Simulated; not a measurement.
# TiTeSe: energy above lowest point against volume scale

Free energy against uniform scaling of the volume at fixed shape and fractions; periodic cell, basis, potentials, k mesh and filling as listed. The results are calculated, by an electronic-structure code.

The cell before it is scaled or strained (space group P3m1, No. 156):
```
cell vectors (Å)
   3.6851     0.0000     0.0000
  -1.8426     3.1914     0.0000
   0.0000     0.0000     6.6348
atoms (fractions of the cell vectors)
Ti  0.00000  0.00000  0.97872
Te  0.66667  0.33333  0.25167
Se  0.33333  0.66667  0.76962
```

Settings of every row: functional PBEsol; dispersion none; potentials PAW; wave cutoff 500 eV; density cutoff 2000 eV; k mesh 6x6x4; k shift 0x0x0; occupations fermi dirac; smearing width 0.1 eV; spin none.

Limits: a layered crystal: even scaling strains the bonds within the layers, so this curve is stiffer than the crystal under pressure; coarse k mesh, up to 40 meV an atom off; no spin-orbit coupling, which can matter with elements this heavy; the cell comes from a prototype or a list of computed structures and needn't be the stable phase.

| row | volume scale | V (Å³/atom) | energy above lowest point (meV/atom) |
| --- | --- | --- | --- |
| 1 | 0.88 | 22.889 | 47 |
| 2 | 0.92 | 23.929 | 11.3 |
| 3 | 0.96 | 24.969 | 0 |
| 4 | 1 | 26.01 | ? |
| 5 | 1.04 | 27.05 | 33 |
| 6 | 1.08 | 28.091 | 70.4 |
| 7 | 1.12 | 29.131 | 118.1 |

Question: what energy above lowest point should row 4 give?

Worked fit of energy above lowest point. Take u = (V_r/V)^(2/3) − 1 with V_r = 26.01 Å³ an atom, which is twice the finite (Eulerian) strain; such expansions in the strain, on which the Birch-Murnaghan equation of state is built, carry the rest volume and the bulk modulus. The shown rows have u = 0.08895, 0.05717, 0.0276, -0.0258, -0.05002, -0.07276. Least squares give energy above lowest point = 8.55 − 639.8 × u + 11971 × u² + 932 × u³ meV/atom; a parabola predicts inner rows, each left out in turn, worse (root mean square 0.17 against 0.047 meV/atom). All shown rows lie on it to the printed digit. Its lowest point lies at u = 0.0266, or V = 25 Å³ an atom, and the curvature there gives the bulk modulus at fixed shape and fractions, B = (4/9)(1 + u)² E″(u)/V = 72.3 GPa. Letting shape and atoms relax would as a rule lower it, by much in layered, chain or molecular crystals. The withheld row has u = 0, so the fit gives 8.55 − 639.8 × (0) + 11971 × (0)² + 932 × (0)³ = 8.6 meV/atom.

The calculation gave 8.5 meV/atom. The fit lies 0.1 meV/atom (0.085 % of the column's range) above it, one unit of the last digit.

Timing: 7 timed runs behind this (inputs of 3 atoms) took 3.5 to 4.9 s of wall time each (median 3.9 s), on one thread of Arm Neoverse V2. The hosts were shared with other jobs. The program was a development build.
